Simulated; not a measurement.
The system is MnSb.

```
CELL_PARAMETERS angstrom
4.15000 0.00000 0.00000
-2.07500 3.59401 0.00000
0.00000 0.00000 5.78000
ATOMIC_POSITIONS crystal
Sb 0.66667 0.33333 0.75000
Sb 0.33333 0.66667 0.25000
Mn 0.00000 0.00000 0.50000
Mn 0.00000 0.00000 0.00000
```

Program: an electronic-structure code. Alike in all runs: task band structure; potentials or basis all-electron LAPW, scalar-relativistic; spin collinear, ferromagnetic start; cell as given; k mesh 7 × 7 × 5; smearing fermi-dirac 0.05 eV; basis error allowed 0.002 eV/atom.

Q: Order these runs on this cell by their pressure, lowest first.
A. level r2SCAN; cutoff (eV) 222
B. level LDA; cutoff (eV) 223
C. level PBEsol; cutoff (eV) 223

A: B (-10.6 GPa), C (-7.1 GPa), A (0.4 GPa).

Caveats: only a ferromagnetic start was run, and an antiferromagnetic order may lie lower in energy.

Runs at the PBE level aren't shown here.

Wall time of the runs with 4 atoms in the input: LDA band structure, 26 s; PBEsol band structure, 27 s; r2SCAN band structure, 36 s. They ran on 4 threads of Arm Neoverse V2. This isn't a like-for-like benchmark. The hosts were shared, and the program was a development build.
